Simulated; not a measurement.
Runs of the program on In2Au. It takes space group Fm-3m (No. 225, cubic). Conventional cell: a = 6.502 Å, b = 6.502 Å, c = 6.502 Å, α = 90.00°, β = 90.00°, γ = 90.00°. Au (site symmetry m-3m) has 8 In at 2.82 Å as nearest neighbours. Around In (site symmetry -43m) lie 4 Au at 2.82 Å.

```tsv
task	level	cell	cutoff (eV)	smearing	points for each segment of the path	gap on the mesh (eV)	pressure (GPa)	relaxed volume (Å³/atom)
relaxation of cell and atoms	revPBE	relaxed	420	fermi-dirac 0.05 eV	-	none	0.0	25.87
band structure	revPBE	as given	420	fermi-dirac 0.05 eV	14	none	(b)	-
band structure	r2SCAN	as given	500	fermi-dirac 0.05 eV	14	none	2.5	-
band structure	BLYP	as given	420	fermi-dirac 0.05 eV	14	none	12.3	-
relaxation of cell and atoms	BLYP	relaxed	420	fermi-dirac 0.05 eV	-	none	0.0	27.80
single point	PBE	as given	420	gaussian 0.012 eV	-	none	(a)	-
```

Alike in all rows: potentials or basis built-in PAW; no spin polarisation; k mesh 7 × 7 × 7.

Estimate the missing entries.

(a) 5.6; (b) 7.7.

Caveats: the PAW data sets come from PBE, with cores solved anew for the run's functional, which leaves a small shift of forces and pressure (some runs); spin-orbit coupling is left out, which moves the levels of the heavy elements (some runs); the plane-wave basis is chosen anew once the cell has moved, so the energies of steps on either side of that aren't comparable (some runs); the volume moved by +13 % from the deposited cell, more than functionals usually miss (some runs); the volume moved by over 15 % (some runs); the volume moved by +21 % from the deposited cell, more than functionals usually miss (some runs).

A k mesh can miss the band edges, and the runs leave out spin-orbit coupling on Au, In.

A gap of «none» marks a metal or a gap under the smearing width.

Wall-clock times with 3 atoms in the input: PBE single point, 1.1 s; BLYP band structure, 4.3 s; revPBE band structure, 6.1 s; revPBE cell relaxation, 6.1 s; BLYP cell relaxation, 6.6 s; r2SCAN band structure, 8.1 s. They ran on 2 threads of Arm Neoverse V2. Launch command: `dft run input.yaml --threads 2 --pin off --max-ram 5632MiB --backend cpu --events-out ev --progress --plain --runs-dir out`. Each time covers all that its run computed. The hosts were shared with other jobs. The program was a development build.
